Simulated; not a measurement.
Level of theory: DFT PBEsol, scalar-relativistic, plane waves, PAW. Settings: cutoff 420 eV, Γ-centred meshes no coarser than 0.19 Å⁻¹ for metals and 0.3 Å⁻¹ for insulators (2π included), Gaussian smearing.

All energies are static (0 K, no zero-point motion). The comparison covers the computed candidates alone. Spin–orbit coupling is left out. No run is spin-polarised.

(1) Which of these relaxed structures of Rb2PtCl6 is the lowest in energy?
A.

Space group P-3m1 (No. 164). a = 6.894 Å, b = 6.894 Å, c = 6.288 Å, α = 90.00°, β = 90.00°, γ = 120.00°
```tsv
atom	site	symmetry	x	y	z
Rb	2d	3m.	0.3333	0.6667	0.2112
Pt	1a	-3m.	0.0000	0.0000	0.0000
Cl	6i	.m.	0.1594	0.8406	0.7884
```

B.

Space group Fm-3m (No. 225). a = 9.893 Å, b = 9.893 Å, c = 9.893 Å, α = 90.00°, β = 90.00°, γ = 90.00°
```csv
atom,site,symmetry,x,y,z
Rb,8c,-43m,0.2500,0.7500,0.7500
Pt,4a,m-3m,0.0000,0.0000,0.0000
Cl,24e,4m.m,0.2346,0.0000,0.0000
```

## Answers

(1) B. The Fm-3m (No. 225) one; the other lies 41 meV/atom higher.

Wall time of the runs, where recorded: PBEsol relaxation (2 atoms), 22 s; PBEsol cell relaxation (4 runs), 9.4 to 93 s each. They ran on one thread of AMD EPYC 7R43 (Zen 3) or Arm Neoverse V1 (where recorded). Each time covers all that its run computed. Some hosts were shared, and the program was a development build.
